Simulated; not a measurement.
# Al2O3 — ²⁷Al nuclear quadrupole resonance

Cell: a Materials Project structure (computed, not necessarily an observed phase), atoms as given.

Space group P2_1/c (No. 14); a = 3.1570, b = 12.0167, c = 5.2025 Å, β = 105.55°.

| site | Wyckoff | site symmetry | x | y | z |
| --- | --- | --- | --- | --- | --- |
| Al1 | 4e | 1 | 0.5802 | 0.8342 | 0.1581 |
| Al2 | 4e | 1 | 0.8189 | 0.5668 | 0.1781 |
| O9 | 4e | 1 | 0.0183 | 0.8738 | 0.0061 |
| O10 | 4e | 1 | 0.5964 | 0.6944 | 0.0057 |
| O11 | 4e | 1 | 0.6731 | 0.9921 | 0.3099 |

One atom of each set is listed.

Computed with an electronic-structure code: DFT, PBE, plane waves and PAW (field gradients read without the response of the frozen cores, which leaves them typically 4 to 6 % off), scalar-relativistic, 420 eV cutoff, Γ-centred 8×2×5 k-points, Fermi–Dirac smearing 0.02 eV.

²⁷Al: I = 5/2, Q = 146.6 mb (year-2017 value). Static lattice, zero field.

Q: Predict the zero-field ²⁷Al lines of each site.

A: For I = 5/2 and η = 0 the lines are 3|C_Q|/20 and twice that; η pulls their ratio below 2.

```csv
site,atoms,V_zz (10²¹ V/m²),C_Q (MHz),η,line frequencies (MHz)
Al1,4,-1.81,-6.41,0.23,"1.02, 1.90"
Al2,4,1.65,5.84,0.51,"1.09, 1.68"
```

At this cell the PBE pressure is 7 GPa, so with PBE the cell would grow if it were relaxed. The entry's cell may itself be off.

The run behind this (20 atoms in its input) took 21 s on one thread of AMD EPYC 9R14 (Zen 4), with a peak memory of 0.69 GiB. Command: `dft run input.yaml --threads 1 --pin off --max-ram 3072MiB --backend cpu --events-out ev --progress --plain --runs-dir out`. The host was shared with other jobs. The program was a development build.
